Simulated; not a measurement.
CuI, DFT, PBE, all-electron PAW with datasets made for the crystal, scalar-relativistic, run on 1 thread of Arm Neoverse V1 on a shared host.

The cell is COD entry 9008867, as deposited and not checked against the literature; nothing was relaxed. The listed cell was then made from it by scaling, straining or moving an atom.

Command: `dft run input.yaml --threads 1 --pin off --max-ram 4096MiB --backend cpu --events-out ev --progress --plain --runs-dir out`

```yaml
crystal:
  lattice:
    - [4.3100002207, 0.0, 0.0]
    - [-2.1550001104, 3.7325696814, 0.0]
    - [0.0, 0.0, 7.3027]
  atoms:
    - { symbol: Cu, position: [0.3333333333, 0.6666666667, 0.0] }
    - { symbol: Cu, position: [0.6666666667, 0.3333333333, 0.5] }
    - { symbol: I, position: [0.3333333333, 0.6666666667, 0.385] }
    - { symbol: I, position: [0.6666666667, 0.3333333333, 0.885] }
kpoints:
  mp_grid: { grid: [11, 11, 6] }
scf:
  occupations: { method: fermi_dirac, width: 0.03 }
hamiltonian:
  xc: pbe
  pseudopotentials: { kind: all_electron, datasets: crystal }
output:
  forces: true
  stress: true
  eigenvalues: true
  efg: { contact_densities: true }
```

(1) How large is the problem that the program sets up?

(2) About how long does it take, and how much memory does it use?

(3) And the same cell and mesh by PAW (frozen-core files), asked for forces, stress, eigenvalues, efg, on the same hardware?

Results:

(1) 64 irreducible k-points, 881 plane waves at Γ, 22 bands.

(2) 58 s of wall time for 15 SCF iterations, with a peak of 0.94 GiB. Times on shared machines scatter by tens of per cent.

(3) 32 s, peak memory 0.51 GiB.
